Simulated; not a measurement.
A plane-wave DFT run (scalar-relativistic PAW potentials unless the input names others): input and command.

```yaml
crystal:
  lattice:
    - [14.8, 0.0, 0.0]
    - [0.0, 14.7, 0.0]
    - [0.0, 0.0, 3.7276740004]
  atoms:
    - { symbol: Xx, position: [0.3088753164, 0.5107597639, 0.0] }
    - { symbol: Si, position: [0.6911246836, 0.4892402361, 0.5] }
    - { symbol: Ni, position: [0.6907017332, 0.403316361, 0.0] }
    - { symbol: Ni, position: [0.5668677983, 0.5856593234, 0.5] }
    - { symbol: Si, position: [0.4352134548, 0.6843795161, 0.5] }
    - { symbol: Si, position: [0.4604084735, 0.3262608502, 0.5] }
    - { symbol: Si, position: [0.5395915265, 0.6737391498, 0.0] }
    - { symbol: Si, position: [0.5647865452, 0.3156204839, 0.0] }
    - { symbol: Ni, position: [0.3092982668, 0.596683639, 0.5] }
    - { symbol: Si, position: [0.5687144035, 0.4945507723, 0.0] }
    - { symbol: Si, position: [0.4312855965, 0.5054492277, 0.5] }
    - { symbol: Ni, position: [0.4331322017, 0.4143406766, 0.0] }
basis:
  ecutwfc: 420
kpoints:
  mp_grid: { grid: [1, 1, 14] }
hamiltonian:
  xc: pbe
scf:
  occupations: { method: gaussian, width: 0.05 }
  max_iter: 75
output:
  forces: true
  eigenvalues: true
  stress: true
```

```bash
dft run input.yaml --threads 4 --pin off --max-ram 11264MiB --backend cpu --events-out ev --progress --plain --runs-dir out
```

**Question.** What will the program do with this input?

**Answer.** The program refuses it, because of an unknown element (crystal.atoms[0].symbol: "Si" → "Xx"). With the sound run's settings it is accepted.

Abridged log:
```
Error: YAML parse error: error: line 7 column 17: `Xx` is not an element symbol (H … Og, case-exact)
 --> <input>:7:17
  |
5 |     - [0.0, 0.0, 3.7276740004]
6 |   atoms:
7 |     - { symbol: Xx, position: [0.3088753164, 0.5107597639, 0.0] }
  |                 ^ `Xx` is not an element symbol (H … Og, case-exact)
8 |     - { symbol: Si, position: [0.6911246836, 0.4892402361, 0.5] }
9 |     - { symbol: Ni, position: [0.6907017332, 0.403316361, 0.0] }
  |
```